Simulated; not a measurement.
## TiRu under strain

The calculation used DFT r2SCAN, scalar-relativistic, plane waves, PAW. Run with 500 eV cutoff, 14×14×14 k-mesh, Gaussian smearing of 0.10 eV, no spin polarisation.

Reference structure (relaxed):

```
Ti Ru
1.0
     3.06614    0.00000    0.00000
     0.00000    3.06614    0.00000
     0.00000    0.00000    3.06614
Ti Ru
1 1
Direct
  0.50000 0.50000 0.50000
  0.00000 0.00000 0.00000
```

Deformation: all cell vectors scaled alike, the atoms relaxed, all within the symmetry that the strain leaves. Energies are extrapolated to zero smearing.

```
strain (%)  ΔE (meV/atom) a (Å) b (Å) c (Å)
      -3.0           92.3  2.974  2.974  2.974
      -2.0           39.5  3.005  3.005  3.005
      -1.0            9.5  3.035  3.035  3.035
      +0.0            0.0  3.066  3.066  3.066
      +1.0            9.0  3.097  3.097  3.097
      +2.0           34.7  3.127  3.127  3.127
      +3.0           75.6  3.158  3.158  3.158
```

(1) What stiffness (1/V) d²E/dε² at zero strain does a cubic fit over all points give?

## Answers

(1) A cubic fit gives (1/V) d²E/dε² = 2075 GPa at zero strain (nine times the bulk modulus at fixed shape).

Cost: 7 of the runs behind this (r2SCAN single point; inputs of 2 atoms) took 6.9 to 11 s of wall time each (median 8 s), on one thread (processor not recorded). The program was a development build.
